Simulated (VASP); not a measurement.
**RbBe2BO3F2: equation of state with PBE**

RbBe2BO3F2:

```
Rb F O B Be
1.0
     2.21935    1.28134    6.60667
    -2.21935    1.28134    6.60667
     0.00000   -2.56268    6.60667
Rb F O B Be
1 2 3 1 2
Cartesian
  0.0000 0.0000 0.0000
  0.0000 0.0000 14.4224
  0.0000 0.0000 5.3976
  -0.6837 1.1842 9.9100
  1.3673 0.0000 9.9100
  -0.6837 -1.1842 9.9100
  0.0000 0.0000 9.9100
  0.0000 0.0000 15.9525
  0.0000 0.0000 3.8675
```

```
Program             : VASP 6.6.1
Task                : equation of state
Functional          : PBE
Potentials or basis : VASP PAW PBE potentials, release 64 (Rb_sv, F, O, B, Be)
Cutoff              : 520 eV
k mesh              : 7 × 7 × 7
Occupations         : fermi-dirac, width 0.05 eV
Spin                : no spin polarisation
```

| Property | Result |
| --- | --- |
| Equilibrium volume | 12.95 Å³/atom |
| Bulk modulus at fixed shape and positions | 101 GPa |
| Pressure derivative of the bulk modulus | 3.8 |

Energy against volume, from the lowest point:
```
volume (Å³/atom)  energy (meV/atom)
          11.774              39.57
          12.024              23.71
          12.275              12.19
          12.525               4.64
          12.776               0.68
          13.026               0.00
          13.277               2.31
```

All runs of the series together: 29 min on 1 thread of Intel(R) Xeon(R) 6975P-C (Granite Rapids), on a shared host.

Caveat: the cell was scaled at fixed shape and fractional positions, which overstates the stiffness of a crystal with free parameters, most of all of layers and chains.
